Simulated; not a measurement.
Li₃Sb (Fm-3m): PBEsol against r²SCAN

```
CELL_PARAMETERS angstrom
0.00000 3.24434 3.24434
3.24434 0.00000 3.24434
3.24434 3.24434 0.00000
ATOMIC_POSITIONS crystal
Li 0.25000 0.25000 0.25000
Li 0.75000 0.75000 0.75000
Li 0.50000 0.50000 0.50000
Sb 0.00000 0.00000 0.00000
```

This cell (17.07 Å³ an atom) was relaxed by PAW under PBEsol, and each functional gets its own cell relaxed so. Quantity: elastic moduli (Hill averages, relaxed ions; θ_D from sound speeds over directions).

Runs: (1) PBEsol, all-electron LAPW, scalar-relativistic; k mesh 6×6×6, strains of ±0.008, fixed occupations, basis error target 1 meV/atom. (2) r²SCAN, all-electron LAPW, scalar-relativistic; k mesh 6×6×6, strains of ±0.003, fixed occupations, basis error target 1 meV/atom.

Under PBEsol: B = 33.7 GPa, G = 27.8 GPa, C11 = 48.6 GPa, C44 = 50.4 GPa, ν = 0.177, θ_D = 342 K.

Q: Which way does r²SCAN move the volume, and by how much?

A: a = 6.545 Å, 17.52 Å³ an atom: 2.6 % larger.

Q: What does r²SCAN give for these quantities?

A: 

```
quantity    PBEsol    r²SCAN     change
       B  33.7 GPa  33.7 GPa  under 1 %
       G  27.8 GPa  28.1 GPa       +1 %
     C11  48.6 GPa  48.9 GPa  under 1 %
     C44  50.4 GPa  50.7 GPa  under 1 %
       ν     0.177     0.174       -2 %
     θ_D     342 K     346 K       +1 %
```

Wall time of the runs with 4 atoms in the input: PBEsol elastic-constant run, 11 s on 2 threads of AMD EPYC 9R45 (Zen 5); r2SCAN elastic-constant run, 90 s on 2 threads of Arm Neoverse N1. Launch command: `dft run input.yaml --threads 2 --pin off --max-ram 5120MiB --backend cpu --events-out ev --progress --plain --runs-dir out`. This isn't a like-for-like benchmark. The hosts were shared with other jobs. The program was a development build.
